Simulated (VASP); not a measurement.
# HfO2 (Fm-3m) in VASP: further runs, part 2 of 3

VASP 6.6.1.

### 4 Dielectric tensor, PBE

INCAR

```
ALGO = Normal ; EDIFF = 1E-8
ENCUT = 500 ; GGA = PE
ISIF = 2 ; ISMEAR = 0
LASPH = T ; LCHARG = F
LEPSILON = T ; LREAL = F
LWAVE = F ; NELM = 100
PREC = Accurate ; SIGMA = 0.01
```

KPOINTS

```
k-points
0
Gamma
  7 7 7
```

POSCAR

```
HfO2
1.0
    0.0000000000      2.5575000000      2.5575000000
    2.5575000000      0.0000000000      2.5575000000
    2.5575000000      2.5575000000      0.0000000000
Hf O
1 2
Direct
    0.0000000000      0.0000000000      0.0000000000
    0.7500000000      0.7500000000      0.7500000000
    0.2500000000      0.2500000000      0.2500000000
```

Potentials or basis: VASP PAW PBE potentials, release 64 (Hf_pv, O).

The run is started by

```bash
$ cat potpaw_PBE.64/Hf_pv/POTCAR potpaw_PBE.64/O/POTCAR > POTCAR
$ mpirun -np 1 vasp_std > vasp.out
```

OUTCAR:

```text
EDIFF = 1E-8
   ENCUT = 500
   GGA = PE
   ISIF = 2
   ISMEAR = 0
   LASPH = T
   LEPSILON = T
   LREAL = F
   NELM = 100
   PREC = Accurate

 Found     20 irreducible k-points:

 Following reciprocal coordinates:
            Coordinates               Weight
  0.000000  0.000000  0.000000      1.000000
  0.142857  0.000000  0.000000      8.000000
  0.285714  0.000000  0.000000      8.000000
  0.428571  0.000000  0.000000      8.000000
  0.142857  0.142857  0.000000      6.000000
  0.285714  0.142857  0.000000     24.000000
   k-points           NKPTS =     20   k-points in BZ     NKDIM =     20   number of bands    NBANDS=     15
   number of dos      NEDOS =    301   number of ions     NIONS =      3
   total plane-waves  NPLWV =  21952
   dimension x,y,z NGX =    28 NGY =   28 NGZ =   28
   dimension x,y,z NGXF=    56 NGYF=   56 NGZF=   56
   ions per type =               1   2
   NGX,Y,Z   is equivalent  to a cutoff of  12.87, 12.87, 12.87 a.u.
   NGXF,Y,Z  is equivalent  to a cutoff of  25.74, 25.74, 25.74 a.u.
 SYSTEM =  unknown system
   PREC   = accura    normal or accurate (medium, high low for compatibility)
   ISTART =      0    job   : 0-new  1-cont  2-samecut
   ICHARG =      2    charge: 1-file 2-atom 10-const
   ISPIN  =      1    spin polarized calculation?
   LNONCOLLINEAR =      F non collinear calculations
   LSORBIT =      F    spin-orbit coupling
[... 224 lines left out ...]
------------------------ aborting loop because EDIFF is reached ----------------------------------------

 PIEZOELECTRIC TENSOR FIELD DIRECTION 3  (e Angst)
 -----------------------------------------------------------------------------
     0.00005  0.00000  0.00000           ( -0.00001  0.00000  0.00000)
     0.00000  0.00005  0.00000           (  0.00000 -0.00001  0.00000)
     0.00000 -0.00000 -0.00052           (  0.00000  0.00000 -0.00000)

 PIEZOELECTRIC TENSOR FIELD DIRECTION 3  (C/m^2)
 -----------------------------------------------------------------------------
     0.00002  0.00000  0.00000
     0.00000  0.00002  0.00000
     0.00000 -0.00000 -0.00025

 MACROSCOPIC STATIC DIELECTRIC TENSOR (including local field effects in DFT)
 ------------------------------------------------------
           5.272764    -0.000000     0.000000
          -0.000000     5.272764    -0.000000
           0.000000     0.000000     5.272764
 ------------------------------------------------------

 PIEZOELECTRIC TENSOR (including local field effects)  for field in x, y, z        (e  Angst)
          XX          YY          ZZ          XY          YZ          ZX
  --------------------------------------------------------------------------------
  x     0.00000     0.00000     0.00000     0.00000     0.00000     0.00000
  y     0.00000     0.00000     0.00000     0.00000     0.00000     0.00000
  z     0.00000     0.00000     0.00000     0.00000     0.00000     0.00000

 PIEZOELECTRIC TENSOR (including local field effects)  for field in x, y, z        (C/m^2)
          XX          YY          ZZ          XY          YZ          ZX
  --------------------------------------------------------------------------------
  x     0.00000     0.00000     0.00000     0.00000     0.00000     0.00000
  y     0.00000     0.00000     0.00000     0.00000     0.00000     0.00000
  z     0.00000     0.00000     0.00000     0.00000     0.00000     0.00000

 BORN EFFECTIVE CHARGES (including local field effects) (in |e|, cummulative output)
 ---------------------------------------------------------------------------------
 ion    1
    1     5.50921     0.00000     0.00000
    2     0.00000     5.50921     0.00000
    3     0.00000     0.00000     5.50921
 ion    2
    1    -2.75460     0.00000     0.00000
    2     0.00000    -2.75460     0.00000
    3     0.00000     0.00000    -2.75460
 ion    3
    1    -2.75460     0.00000     0.00000
    2     0.00000    -2.75460     0.00000
    3     0.00000     0.00000    -2.75460
```

OSZICAR:

```text
N       E                     dE             d eps       ncg     rms          rms(c)
DAV:   1     0.963386450746E+02    0.96339E+02   -0.12704E+04   600   0.141E+03
DAV:   2    -0.324269355975E+02   -0.12877E+03   -0.12518E+03   796   0.316E+02
DAV:   3    -0.360419876788E+02   -0.36151E+01   -0.36132E+01   761   0.526E+01
[... 11 lines left out ...]
RMM:   7    -0.423099986763E+00   -0.30897E-03   -0.36242E-06  2032   0.152E-02    0.584E-03
RMM:   8    -0.423160403364E+00   -0.60417E-04   -0.42958E-07  2053   0.479E-03    0.627E-04
RMM:   9    -0.423179628980E+00   -0.19226E-04   -0.15292E-07  2014   0.170E-03    0.240E-04
RMM:  10    -0.423177718669E+00    0.19103E-05   -0.89946E-08  1994   0.559E-04    0.703E-05
RMM:  11    -0.423178261425E+00   -0.54276E-06   -0.22118E-07  1763   0.390E-04    0.439E-05
RMM:  12    -0.423178030804E+00    0.23062E-06   -0.39372E-07  1059   0.275E-04    0.102E-05
RMM:  13    -0.423178047451E+00   -0.16647E-07   -0.19710E-07   818   0.272E-04    0.151E-06
```

stdout:

```text
POSCAR found type information on POSCAR HfO
 POSCAR found :  2 types and       3 ions
 scaLAPACK will be used
 LDA part: xc-table for (Slater+PW92), standard interpolation
 POSCAR, INCAR and KPOINTS ok, starting setup
 FFT: planning ... GRIDC
 FFT: planning ... GRID_SOFT
 FFT: planning ... GRID
 WAVECAR not read
 entering main loop
 Linear response reoptimize wavefunctions to high precision
 Linear response G [H, r] |phi>, progress :
  Direction:   1
 Linear response G [H, r] |phi>, progress :
  Direction:   2
 Linear response G [H, r] |phi>, progress :
  Direction:   3
 Linear response to external field (no local field effect), progress :
  Direction:   1
 dielectric tensor                  component  1 :     5.484     0.045    -0.074
 Linear response to external field (no local field effect), progress :
  Direction:   2
 dielectric tensor                  component  2 :     0.045     5.008     0.080
 Linear response to external field (no local field effect), progress :
  Direction:   3
 dielectric tensor                  component  3 :    -0.073     0.080     5.694
 Linear response to external field, progress :
  Direction:   1
 dielectric tensor                  component  1 :     5.273     0.048     0.004
 Linear response to external field, progress :
  Direction:   2
 dielectric tensor                  component  2 :     0.070     5.273    -0.031
 Linear response to external field, progress :
  Direction:   3
 dielectric tensor                  component  3 :     0.021     0.018     5.273
 Born effective charges drift removed
```

Run time: 76 s. Hardware: 1 thread of Intel Xeon 6975P-C (Granite Rapids), shared host; peak memory 0.2 GiB.

These settings aren't checked as converged: the numbers below hold their error.

Results:

```yaml
Band_gap_on_the_k_mesh: 3.90 eV, indirect (least direct gap 4.07 eV)
Electronic_dielectric_tensor_diagonal: 5.27
Born_charges_mean_of_the_diagonal: Hf +5.51; O -2.75 e
```

Caveat: spin-orbit coupling is left out, which moves the levels of the heavy elements; an odd mesh through Γ misses points on the zone boundary, where band edges often lie.

### 5 Dielectric tensor, PBE

Edit INCAR of step 4 so:

```diff
@@ -1,3 +1,3 @@
 ALGO = Normal ; EDIFF = 1E-8
-ENCUT = 500 ; GGA = PE
+ENCUT = 600 ; GGA = PE
 ISIF = 2 ; ISMEAR = 0
```

KPOINTS is that of step 4.

POSCAR is that of step 4.

Potentials or basis: VASP PAW PBE potentials, release 64 (Hf_pv, O).

The run is started by

```bash
$ cat potpaw_PBE.64/Hf_pv/POTCAR potpaw_PBE.64/O/POTCAR > POTCAR
$ mpirun -np 1 vasp_std > vasp.out
```

OUTCAR:

```text
EDIFF = 1E-8
   ENCUT = 600
   GGA = PE
   ISIF = 2
   ISMEAR = 0
   LASPH = T
   LEPSILON = T
   LREAL = F
   NELM = 100
   PREC = Accurate

 Found     20 irreducible k-points:

 Following reciprocal coordinates:
            Coordinates               Weight
  0.000000  0.000000  0.000000      1.000000
  0.142857  0.000000  0.000000      8.000000
  0.285714  0.000000  0.000000      8.000000
  0.428571  0.000000  0.000000      8.000000
  0.142857  0.142857  0.000000      6.000000
  0.285714  0.142857  0.000000     24.000000
   k-points           NKPTS =     20   k-points in BZ     NKDIM =     20   number of bands    NBANDS=     15
   number of dos      NEDOS =    301   number of ions     NIONS =      3
   total plane-waves  NPLWV =  27000
   dimension x,y,z NGX =    30 NGY =   30 NGZ =   30
   dimension x,y,z NGXF=    60 NGYF=   60 NGZF=   60
[... 251 lines left out ...]
           5.271766    -0.000000    -0.000000
           0.000000     5.271766    -0.000000
          -0.000000     0.000000     5.271766
 ------------------------------------------------------

 PIEZOELECTRIC TENSOR (including local field effects)  for field in x, y, z        (e  Angst)
          XX          YY          ZZ          XY          YZ          ZX
  --------------------------------------------------------------------------------
  x     0.00000     0.00000     0.00000     0.00000     0.00000     0.00000
  y     0.00000     0.00000     0.00000     0.00000     0.00000     0.00000
  z     0.00000     0.00000     0.00000     0.00000     0.00000     0.00000

 PIEZOELECTRIC TENSOR (including local field effects)  for field in x, y, z        (C/m^2)
          XX          YY          ZZ          XY          YZ          ZX
  --------------------------------------------------------------------------------
  x     0.00000     0.00000     0.00000     0.00000     0.00000     0.00000
  y     0.00000     0.00000     0.00000     0.00000     0.00000     0.00000
  z     0.00000     0.00000     0.00000     0.00000     0.00000     0.00000

 BORN EFFECTIVE CHARGES (including local field effects) (in |e|, cummulative output)
 ---------------------------------------------------------------------------------
 ion    1
    1     5.50888     0.00000     0.00000
    2     0.00000     5.50888     0.00000
    3     0.00000     0.00000     5.50888
 ion    2
    1    -2.75444     0.00000     0.00000
    2     0.00000    -2.75444     0.00000
    3     0.00000     0.00000    -2.75444
 ion    3
    1    -2.75444     0.00000     0.00000
    2     0.00000    -2.75444     0.00000
    3     0.00000     0.00000    -2.75444
```

OSZICAR:

```text
N       E                     dE             d eps       ncg     rms          rms(c)
DAV:   1     0.103569160734E+03    0.10357E+03   -0.13992E+04   608   0.161E+03
DAV:   2    -0.322002659507E+02   -0.13577E+03   -0.13223E+03   782   0.332E+02
DAV:   3    -0.360426711657E+02   -0.38424E+01   -0.38403E+01   768   0.550E+01
[... 11 lines left out ...]
RMM:   7    -0.423043859364E+00   -0.30918E-03   -0.35849E-06  2037   0.153E-02    0.580E-03
RMM:   8    -0.423105090294E+00   -0.61231E-04   -0.33679E-07  2047   0.467E-03    0.634E-04
RMM:   9    -0.423123977568E+00   -0.18887E-04   -0.27872E-08  2019   0.154E-03    0.229E-04
RMM:  10    -0.423122078920E+00    0.18986E-05    0.87723E-08  1985   0.366E-04    0.766E-05
RMM:  11    -0.423122672971E+00   -0.59405E-06   -0.28042E-07  1761   0.193E-04    0.460E-05
RMM:  12    -0.423122448582E+00    0.22439E-06   -0.24370E-07  1034   0.771E-05    0.103E-05
RMM:  13    -0.423122454400E+00   -0.58183E-08   -0.10596E-07   796   0.738E-05    0.233E-06
```

Run time: 95 s. Hardware: 1 thread of Intel Xeon 6975P-C (Granite Rapids), shared host; peak memory 0.22 GiB.

The run converged, but some of its settings lie outside the range that counts as converged, so its numbers aren't taken as properties of the crystal.

What came out:

| Item | Value |
| --- | --- |
| Band gap on the k mesh | 3.90 eV, indirect (least direct gap 4.07 eV) |
| Electronic dielectric tensor (diagonal) | 5.27 |
| Born charges (mean of the diagonal) | Hf +5.51; O -2.75 e |

Caveat: spin-orbit coupling is left out, which moves the levels of the heavy elements; an odd mesh through Γ misses points on the zone boundary, where band edges often lie.

(Continued in part 3 of 3.)
